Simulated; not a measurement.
# CrPdO2 (R-3m): further runs, part 2 of 2

**4. Single point, PBE, collinear spin, ferromagnetic start**

input.yaml reads:

```yaml
crystal:
  lattice:
    - [1.4720562901, 0.8498920953, 6.0193976397]
    - [-1.4720562901, 0.8498920953, 6.0193976397]
    - [0.0, -1.6997841907, 6.0193976397]
  atoms:
    - { symbol: Pd, position: [0.0, 0.0, 0.0] }
    - { symbol: Cr, position: [0.5, 0.5, 0.5], spin: 3.0 }
    - { symbol: O, position: [0.11132591, 0.11132591, 0.11132591] }
    - { symbol: O, position: [0.88867409, 0.88867409, 0.88867409] }
hamiltonian:
  xc: pbe
  pseudopotentials: { kind: paw }
magnetization:
  spin_polarized: true
kpoints:
  mp_grid: { grid: [10, 10, 10] }
scf:
  occupations: { method: gaussian, width: 0.024 }
output:
  forces: true
  stress: true
  eigenvalues: true
  write_density: true
  write_potential: true
  elf: true
  volumetric_format: npy
```

Potentials or basis: built-in PAW.

Command:

```sh
> dft run input.yaml --threads 2 --pin off --max-ram 5632MiB --backend cpu --events-out ev --progress --plain --runs-dir out
```

Standard output:

```text
Warning: RAYON_NUM_THREADS=2 ignored (pool sized by the plan → 2); use --threads N
basis.fft_grid_basis auto: the FFT boxes are laid along the combinations [[1, -1, 0], [0, 1, 0], [0, -1, 1]] of the cell's own vectors, 2.944, 6.255 and 2.944 Å long. The dense box has 20×45×20 points. Along the cell's own vectors, as sized, it would have 45×45×45, 5.06 times as many. Of the 12 symmetry operations that the crystal satisfies within crystal.symmetry.tolerance (time reversal apart; of a slab, those that keep its plane) the dense box along the cell's own vectors carries 12, and the one as laid loses 8 of those. basis.fft_grid_basis: typed keeps the cell's own vectors: state it where this run's energies or levels are differenced outside the engine with another run's, or held beside a run that keeps those vectors. Those combinations have planes normal to reciprocal vector 3, as the cell's own vectors have. Each planar average written beside output.write_density, output.write_potential has a row for each plane of the box: 20. The volumetric files lie along those combinations, not along the cell's own vectors: a cube or XSF file states them, and fields.json those of NumPy files.
Engine: dft, x86_64-unknown-linux-gnu
Pseudopotentials: kind: paw
Pseudopotential: Pd, paw, valence charge 18, recommended cutoff 420 eV (normal), Pd.paw
Pseudopotential: Cr, paw, valence charge 14, recommended cutoff 420 eV (normal), Cr.paw
Pseudopotential: O, paw, valence charge 6, recommended cutoff 420 eV (normal), O.paw
Functional definition: PBE
  parameter kappa = 0.804
  parameter beta = 0.06672455060314922
  exchange = pbe_x(kappa = kappa, mu = beta*pi^2/3)
  correlation = pbe_c(beta = beta)
Crystal: 4 atoms, lattice volume = 45.185 Å³
Basis set: ecut = 420 eV, 885 PW (Γ), FFT grids on a1−a2, a2, −a2+a3, exchange–correlation on 40×90×40 points (8 copies of the dense FFT grid, shifted against one another)
Bands: 29, of which v1, the nominal top of the filled ones, is band 22 counted from 1 (21 counted from 0)
Symmetry: 12 space group operations
Space group: R-3m (ITA 166), of the structure as read, at distance tolerance 3.6e-5 Å
Magnetic group: BNS 166.97 (UNI 1327), of the structure as read, at distance tolerance 3.6e-5 Å
k-points: 116 of 1000
Non-local potential: Pd, projectors of the file, l = 0: 2, l = 1: 2, l = 2: 2, l = 3: 1
Non-local potential: Cr, projectors of the file, l = 0: 3, l = 1: 2, l = 2: 3, l = 3: 1
Non-local potential: O, projectors of the file, l = 0: 2, l = 1: 2, l = 2: 1
PAW form: soft (Blöchl's): semilocal exchange-correlation on the pseudo side does not see the compensation charge
PAW one-centre angular grid: Pd, 590 points (default); XC on 64 Gauss nodes
PAW one-centre angular grid: Cr, 590 points (default); XC on 64 Gauss nodes
PAW one-centre angular grid: O, 110 points (default); XC on 64 Gauss nodes
Initial density: superposition of atomic densities (chi_scale 0.1, normalization cell, long waves kept (reshape's long-wave potential 0.23 eV rms))
Starting moments: Σ|m| = 3 μB on 1 of 4 sites
Initial wavefunctions: pseudopotential atomic-orbital guess
Functional: x = pbe(κ = 0.804, μ = 0.2195149727645171), c = pbe(β = 0.06672455060314922)
[... 25 lines left out ...]
Harris-Foulkes:  -11485.920757 eV  (|F-HF|=3.10e-8)
Internal energy: -11485.920297 eV  (E = F + TS)
E sigma→0 (E₀):  -11485.920527 eV
Entropy (-TS):   -0.000461 eV (-0.115 meV/atom)
Fermi energy:    13.757109 eV
--- Per-component energies (eV) ---
  E_band       = -428.281715
  E_kinetic    = 1204.117908
  E_local      = -4202.473407  (includes V_loc(G=0)·N_el)
  E_nonlocal   = 395.521578
  E_hartree    = 1695.084602
  E_xc         = -453.638686
  E_vxc        = -575.065217  (∫ρ·V_xc dr)
  E_paw        = -5262.709153  (= ΣΔE_a)
  E_vpaw       = -640.559860  (= ΣTr[D̂ρ^β])
  E_aug_tail   = 0.005635  (compensation charges beyond the density's cutoff)
  E_ewald      = -4861.828773
  E_smearing   = -0.000461  (= −TS)
  E_closure    = 0.000000  (closes the sum)
  Σ components = -11485.920757   (vs F -11485.920757, Δ=0.00e0)
--- Forces (eV/Å), atoms counted from 1 ---
  atom   1  Pd    -0.00000000     0.00000000     0.00000000
  atom   2  Cr    -0.00000000     0.00000000    -0.00000000
  atom   3  O      0.00000000    -0.00000000     0.14609492
  atom   4  O     -0.00000000     0.00000000    -0.14609492
  max |Σ_I F_I| component: 2.78e-17 eV/Å
--- Stress (GPa, compression-positive) ---
        3.464004       0.000000       0.000000
        0.000000       3.464004      -0.000000
        0.000000      -0.000000       4.059048
  P = ⅓ Tr σ = 3.6624 GPa (36.624 kbar)
--- Band table (eV; the first three rows and the last of 232) ---
  k-point 0 ↑: bands = ["-70.4909", "-59.3202", "-36.6096", "-35.9539", "-35.9539", "-30.6702", "-30.5977", "-30.5977", "-6.6966", "-5.0657", "5.4311", "7.7461", "7.7461", "9.1374", "9.7931", "10.8825", "10.8825", "11.4520", "11.4520", "12.1300", "12.1300", "12.6202", "12.6202", "13.0192", "16.5472", "16.7891", "16.7891", "19.7339", "22.4632"]
  k-point 1 ↑: bands = ["-70.4896", "-59.3179", "-36.6079", "-35.9679", "-35.9574", "-30.6666", "-30.6180", "-30.6021", "-6.5917", "-5.0815", "5.5615", "7.4995", "7.8208", "9.2594", "10.0191", "10.4270", "10.5872", "11.3850", "11.6173", "12.0321", "12.1399", "12.7180", "12.8500", "13.0574", "16.5039", "16.7263", "16.7450", "20.2431", "22.6983"]
  k-point 2 ↑: bands = ["-70.4862", "-59.3120", "-36.6035", "-36.0046", "-35.9666", "-30.6713", "-30.6565", "-30.6137", "-6.3074", "-5.1254", "5.9110", "7.0984", "8.0134", "8.8967", "10.0138", "10.0653", "10.3827", "11.3424", "11.8178", "12.0273", "12.1640", "12.8287", "13.2068", "13.2268", "16.1113", "16.5922", "17.0550", "21.3617", "23.3283"]
  k-point 115 ↓: bands = ["-70.5170", "-56.4383", "-36.6191", "-35.9883", "-35.9883", "-27.8312", "-27.7810", "-27.7810", "-6.4383", "-5.2622", "7.0227", "8.0370", "8.3877", "8.3877", "9.1580", "10.2794", "10.2794", "11.4190", "11.4190", "12.9989", "12.9989", "15.4300", "15.4300", "16.3493", "17.7750", "17.8344", "17.8344", "18.9591", "22.9879"]
```

rho_z.tsv:

```text
# z_ang	rho[e/angstrom^3]	rho_spin[e/angstrom^3]
# format = dft-planar-average/11
# lattice	1.472056290	0.849892095	6.019397640
# lattice	-1.472056290	0.849892095	6.019397640
# lattice	0.000000000	-1.699784191	6.019397640
# sites	4
# site	46	0.000000000	0.000000000	0.000000000
# site	24	0.000000000	-0.000000000	9.029096460
# site	8	0.000000000	-0.000000000	2.010344760
# site	8	0.000000000	-0.000000000	16.047848159
0.000000	1.522621e0	2.400132e-3
0.312740	1.477390e0	3.659555e-3
0.625479	1.344589e0	7.312360e-3
0.938219	1.138347e0	1.329065e-2
1.250958	9.015178e-1	2.284429e-2
1.563698	7.062314e-1	3.719671e-2
[... 12 lines left out ...]
5.629312	1.344589e0	7.312360e-3
5.942052	1.477390e0	3.659555e-3
```

Wall time 12 s (2 threads of Intel Xeon Platinum 8488C (Sapphire Rapids), shared host); peak memory 0.57 GiB.

What came out:

- Free energy: -11485.9208 eV
- Pressure: 3.7 GPa
- Largest force: 0.146 eV/Å
- Band gap on the k mesh: none (metal or under the smearing width)
- Net moment: 2.80 μB per cell
- Absolute moment: 2.96 μB per cell
- Site moments: Pd -0.03; Cr +2.31; O +0.01 μB

Forces on the atoms (eV/Å):
```
Pd   0.000  0.000  0.000
Cr   0.000  0.000  0.000
O    0.000  0.000  0.146
O    0.000  0.000 -0.146
```

Caveat: the pressure holds a Pulay correction of +0.6 GPa for the finite cutoff; a cell with one magnetic atom can't hold antiferromagnetic order, which such compounds often take; semilocal functionals often make such compounds metallic where correlation or magnetic order opens a gap, which also shifts bond lengths. With open d or f shells a metallic result of PBE can be an artefact of self-interaction; +U or a hybrid may open a gap.

**5. Single point, PBE, collinear spin, ferromagnetic start**

Changes to input.yaml since step 4:

```diff
@@ -18,3 +18,3 @@
 scf:
-  occupations: { method: gaussian, width: 0.024 }
+  occupations: { method: gaussian, width: 0.025 }
 output:
@@ -23,5 +23 @@
   eigenvalues: true
-  write_density: true
-  write_potential: true
-  elf: true
-  volumetric_format: npy
```

Command:

```sh
> dft run input.yaml --threads 2 --pin off --max-ram 5632MiB --backend cpu --events-out ev --progress --plain --runs-dir out
```

It took 10 s on 2 threads of Intel Xeon Platinum 8488C (Sapphire Rapids), shared host; peak memory 0.57 GiB.

It converged, with:

| Property | Result |
| --- | --- |
| Free energy | -11485.9208 eV |
| Pressure | 3.7 GPa |
| Largest force | 0.146 eV/Å |
| Band gap on the k mesh | none (metal or under the smearing width) |
| Net moment | 2.80 μB per cell |
| Absolute moment | 2.96 μB per cell |
| Site moments | Pd -0.03; Cr +2.31; O +0.01 μB |

Forces on the atoms (eV/Å):
```
Pd   0.000  0.000  0.000
Cr   0.000  0.000  0.000
O    0.000  0.000  0.146
O    0.000  0.000 -0.146
```

Stress tensor (GPa, compression positive):
```
3.46 0.00 0.00
0.00 3.46 0.00
0.00 0.00 4.06
```

Levels at points of the mesh, in eV from the Fermi level:
Spin up:
```csv
k point,band 21,band 22,band 23,band 24,band 25,band 26
"(0.00, 0.00, 0.00)",-1.63,-1.14,-1.14,-0.74,2.79,3.03
"(0.00, 0.00, -0.50)",-0.59,-0.45,-0.36,0.72,2.45,2.74
"(0.00, -0.50, -0.50)",-0.59,-0.45,-0.41,0.67,2.71,2.99
"(-0.50, -0.50, -0.50)",-1.31,-0.75,-0.75,-0.20,2.78,2.78
```
Spin down:
| k point | band 18 | band 19 | band 20 | band 21 | band 22 | band 23 | band 24 | band 25 |
| --- | --- | --- | --- | --- | --- | --- | --- | --- |
| (0.00, 0.00, 0.00) | -2.34 | -2.34 | -1.39 | -1.39 | 1.67 | 1.69 | 1.69 | 3.48 |
| (0.00, 0.00, -0.50) | -1.89 | -1.20 | -0.49 | 0.73 | 1.16 | 2.67 | 2.68 | 3.62 |
| (0.00, -0.50, -0.50) | -2.41 | -1.49 | -0.49 | 0.12 | 1.88 | 2.69 | 2.73 | 3.37 |
| (-0.50, -0.50, -0.50) | -2.34 | -2.34 | -0.76 | -0.76 | 1.67 | 1.67 | 2.59 | 4.02 |

Caveat: the pressure holds a Pulay correction of +0.6 GPa for the finite cutoff; a cell with one magnetic atom can't hold antiferromagnetic order, which such compounds often take; semilocal functionals often make such compounds metallic where correlation or magnetic order opens a gap, which also shifts bond lengths. With open d or f shells a metallic result of PBE can be an artefact of self-interaction; +U or a hybrid may open a gap.

**6. Overview**

```csv
smearing,gap on the mesh (eV),pressure (GPa),moment (μB),largest force (eV/Å)
gaussian 0.022 eV,none,3.7,2.80,0.15
gaussian 0.023 eV,none,3.7,2.80,0.15
gaussian 0.024 eV,none,3.7,2.80,0.15
gaussian 0.025 eV,none,3.7,2.80,0.15
```

Alike in all rows: task single point; level PBE; potentials or basis built-in PAW; spin collinear, ferromagnetic start; cell as given; k mesh 10 × 10 × 10; cutoff (eV) 420.

Every run on the cell as given and a fine mesh finds a metal.

Caveats: a cell with one magnetic atom can't hold antiferromagnetic order, which such compounds often take; semilocal functionals often make such compounds metallic where correlation or magnetic order opens a gap, which also shifts bond lengths.

Total energies depend on the potentials used, so only differences within one code and one set of settings carry meaning.
